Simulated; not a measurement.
A plane-wave DFT run (scalar-relativistic PAW potentials unless the input names others): input and command.

```yaml
crystal:
  lattice:
    - [3.9336888025, 0.0, 0.0]
    - [0.0, 3.9336888025, 0.0]
    - [0.0, 0.0, 3.9336888025]
  atoms:
    - { symbol: Zn, position: [0.0, 0.0, 0.0] }
    - { symbol: Pt, position: [0.0, 0.5, 0.5] }
    - { symbol: Pt, position: [0.5, 0.0, 0.5] }
    - { symbol: Pt, position: [0.5, 0.5, 0.0] }
basis:
  ecutwfc: 500
kpoints:
  mp_grid: { grid: [12, 12, 12], kspacing: 0.3 }
hamiltonian:
  xc: r2scan
scf:
  occupations: { method: gaussian, width: 0.1 }
  max_iter: 100
output:
  forces: true
  eigenvalues: true
  stress: true
```

```bash
dft run input.yaml --threads 1 --pin off --max-ram 2560MiB --backend cpu --events-out ev --progress --plain --runs-dir out
```

**Question.** What is wrong with this input?

**Answer.** The program refuses it, because of a mesh typed together with a spacing (kpoints.mp_grid.kspacing: not typed → 0.3). Without that key it is accepted.

Abridged log:
```
Error: invalid value for `kpoints.mp_grid.kspacing`: mutually exclusive with `grid` — set one or the other
```